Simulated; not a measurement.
Mn₂Ga₅: computed properties

All numbers below come from DFT r2SCAN, scalar-relativistic, plane waves, PAW.

Settings: cutoff 500 eV, Γ-centred mesh 4×4×14 on the computed 14-atom cell, Gaussian smearing of 0.10 eV; collinear spin from starting moments 3.16 3.16 3.16 3.16 0 0 0 0 0 0 0 0 0 0 μB.

The structure is relaxed at this level of theory with its symmetry kept.

```cif
data_structure
_symmetry_space_group_name_H-M 'P 1'
_symmetry_Int_Tables_number 1
_cell_length_a 8.7892
_cell_length_b 8.7892
_cell_length_c 2.6955
_cell_angle_alpha 90.000
_cell_angle_beta 90.000
_cell_angle_gamma 90.000
_cell_volume 208.23
loop_
_atom_site_label
_atom_site_type_symbol
_atom_site_fract_x
_atom_site_fract_y
_atom_site_fract_z
_atom_site_occupancy
Mn1 Mn 0.67911 0.17911 0.50000 1
Mn2 Mn 0.82089 0.67911 0.50000 1
Mn3 Mn 0.32089 0.82089 0.50000 1
Mn4 Mn 0.17911 0.32089 0.50000 1
Ga1 Ga 0.50000 0.00000 0.00000 1
Ga2 Ga 0.00000 0.50000 0.00000 1
Ga3 Ga 0.20617 0.06396 0.00000 1
Ga4 Ga 0.93604 0.20617 0.00000 1
Ga5 Ga 0.79383 0.93604 0.00000 1
Ga6 Ga 0.06396 0.79383 0.00000 1
Ga7 Ga 0.70617 0.43604 0.00000 1
Ga8 Ga 0.43604 0.29383 0.00000 1
Ga9 Ga 0.29383 0.56396 0.00000 1
Ga10 Ga 0.56396 0.70617 0.00000 1
```

```
Space group                                                       : P4/mbm (No. 127)
Volume per atom                                                   : 14.87 Å³
Formation energy from the elements' standard states (uncorrected) : -0.180 eV/atom
Generalised Kohn–Sham band gap                                    : none (metal)
Density of states at the Fermi level                              : 4.65 states/eV per cell
Löwdin character within 0.5 eV of the Fermi level                 : Mn 3d 51 %, Ga 4p 35 %, Ga 4s 10 %
Total moment                                                      : 10.24 μB per cell
Site moments (μB; atoms counted from 1 over the whole cell)       : Mn (atom 1) 2.87, Mn (atom 2) 2.87, Mn (atom 3) 2.87, Mn (atom 4) 2.87, Ga (atom 5) -0.08, Ga (atom 6) -0.08, Ga (atom 7) -0.09, Ga (atom 8) -0.09, Ga (atom 9) -0.09, Ga (atom 10) -0.09, Ga (atom 11) -0.09, Ga (atom 12) -0.09, Ga (atom 13) -0.09, Ga (atom 14) -0.09
```

The state reached may not be the lowest one. Only parallel moments were tried here.

Only this magnetic start was tried.

Cost: 1 run of about 11 core-minutes, on Oxide Virtual Turin-like Processor (Zen 5) (shared hosts).